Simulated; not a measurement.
Runs of the program on Sn. Symmetry: Immm, No. 71, orthorhombic system. The conventional cell has a = 3.453 Å, b = 3.551 Å, c = 4.677 Å, α = 90.00°, β = 90.00°, γ = 90.00°. Sn (site symmetry mmm) is surrounded by 12 Sn at 3.41 to 3.55 Å. This isn't the form of Sn at room conditions, which is tetragonal (white tin).

```tsv
task	level	spin	cell	k mesh	cutoff (eV)	points for each segment of the path	gap on the mesh (eV)	pressure (GPa)	relaxed volume (Å³/atom)
relaxation of cell and atoms	RPBE+D4	off	relaxed	11 × 11 × 11	420	-	none	0.0	(b)
band structure	r2SCAN	SOC, no magnetisation	as given	8 × 8 × 8	500	14	none	-2.3	-
relaxation of cell and atoms	PBEsol+D4	off	relaxed	11 × 11 × 11	420	-	none	0.0	25.87
relaxation of cell and atoms	PBEsol+D3(BJ)	off	relaxed	11 × 11 × 11	420	-	none	0.0	25.39
relaxation of cell and atoms	RPBE+D3(BJ)	off	relaxed	11 × 11 × 11	420	-	none	0.0	(a)
```

Alike in all rows: potentials or basis built-in PAW; smearing fermi-dirac 0.05 eV.

Question: Estimate the missing entries.

Answer: (a) 20.84; (b) 26.65.

Caveats: the PAW data sets come from PBE, with cores solved anew for the run's functional, which leaves a small shift of forces and pressure; the plane-wave basis is chosen anew once the cell has moved, so the energies of steps on either side of that aren't comparable (some runs); pairwise dispersion overbinds metals, which lowers pressure and volume (some runs); the volume moved by over 15 % (some runs).

A k mesh can miss the band edges, and rows without SOC leave out spin-orbit coupling on Sn.

A gap of «none» marks a metal or a gap under the smearing width.

Runs at the PBE level aren't shown here.

Wall time of the runs: PBEsol+D3(BJ) cell relaxation, 11 s; RPBE+D4 cell relaxation, 11 s; PBEsol+D4 cell relaxation, 11 s; RPBE+D3(BJ) cell relaxation, 19 s; r2SCAN band structure with spin-orbit coupling, 26 s. They ran on 2 threads of Arm Neoverse V2. Launch command: `dft run input.yaml --threads 2 --pin off --max-ram 5632MiB --backend cpu --events-out ev --progress --plain --runs-dir out`. The times give a sense of scale, and aren't a controlled comparison. The hosts were shared, and the program was a development build.
